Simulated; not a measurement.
**Calculated ⁹³Nb nuclear quadrupole resonance for NbBr3O**

Cell: a Materials Project structure (computed, not necessarily an observed phase), taken as it stands.

Space group P-42_1m (No. 113); a = 11.8754, c = 3.9384 Å.

```
site  Wyckoff  site symmetry       x       y       z
  Nb       4e            ..m  0.1240  0.3760  0.2022
 Br5       4e            ..m  0.6034  0.8966  0.7395
 Br8       8f              1  0.8285  0.1029  0.7471
   O       4e            ..m  0.8855  0.6145  0.7442
```

One atom of each set is listed.

Computed with an electronic-structure code: DFT, r2SCAN, plane waves and PAW, scalar-relativistic, 500 eV cutoff, Γ-centred 2×2×6 k-points, Fermi–Dirac smearing 0.02 eV.

⁹³Nb: I = 9/2, Q = -320.0 mb (year-2017 value). Static lattice, zero field.

Q: The simulated lines lie at 8.47, 11.9, 18.6, 24.9 MHz. What are |C_Q|, η and |V_zz| at Nb?

A: For I = 9/2 and η = 0 the lines are |C_Q|/24 times 1, 2, 3 and 4; η shifts the lowest up most. Here |C_Q| = 150 MHz, η = 0.22 and |V_zz| = 19.36 × 10²¹ V/m². The calculation gives V_zz negative; the lines don't show the sign. The site has 2 O at 1.81–2.14 Å, 4 Br at 2.45–2.72 Å.

At Nb V_zz points along its shortest bond, to O (within 3°).

The largest force is 0.6 eV/Å, so the atoms aren't at the calculated equilibrium and relaxing them would move these values. Without spin–orbit coupling (the program notes it for Nb) the gradients can shift by some per cent, and by up to a factor of two, as the program warns.

The run behind this (20 atoms in its input) took 3 min of wall time on one thread of Arm Neoverse V2. The command was `dft run input.yaml --threads 1 --pin off --max-ram 2560MiB --backend cpu --events-out ev --progress --plain --runs-dir out`. The host was shared, so the time is rough. The program was a development build.
